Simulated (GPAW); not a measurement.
Runs of GPAW 26.7.0 on Cd. Symmetry: Im-3m, No. 229, cubic system. Conventional cell: a = 3.569 Å, b = 3.569 Å, c = 3.569 Å, α = 90.00°, β = 90.00°, γ = 90.00°. Cd (site symmetry m-3m) has 8 Cd at 3.09 Å as nearest neighbours. This isn't the form of Cd at room conditions, which is hcp.

```tsv
task	level	potentials or basis	cell	smearing	smearing order	optimizer	fmax	max steps	convergence	gap on the mesh (eV)	pressure (GPa)
single point	RPBE	the program's PAW data sets (release 1.2.1) made for this functional, pw	as given	gaussian 0.1 eV	-	-	-	-	-	none	(a)
single point	PBEsol	PAW data sets generated in the run's folder for this functional, pw	as given	gaussian 0.05 eV	-	-	-	-	-	none	-3.3
relaxation of cell and atoms	PBEsol+D4	PAW data sets generated in the run's folder for this functional, pw	relaxed	methfessel-paxton 0.1 eV	1	BFGS	0.02 eV/Å	40	density=1e-05 forces=0.0001	none	0.0
single point	PBE	GPAW PAW data sets (gpaw-data 1.2.1), pw	as given	gaussian 0.02 eV	-	-	-	-	-	none	0.7
```

Alike in all rows: no spin polarisation; k mesh 10 × 10 × 10; cutoff (eV) 600.

Question: Estimate the missing entries.

Answer: (a) 3.0.

Caveats: the real-space grid changes only in steps as the cell moves (some runs); this smearing can pin the Fermi level at a band edge (some runs); pairwise dispersion overbinds metals, which lowers pressure and volume (some runs).

A k mesh can miss the band edges, and the runs leave out spin-orbit coupling on Cd.

A gap of «none» marks a metal or a gap under the smearing width.

Wall-clock times: PBE single point, 5.7 s; RPBE single point, 5.7 s; PBEsol single point, 7.6 s; PBEsol+D4 cell relaxation, 29 s. They ran on one thread of AMD EPYC 9R14 (Zen 4). Each time covers all that its run computed. The hosts were shared with other jobs, which can slow a run.
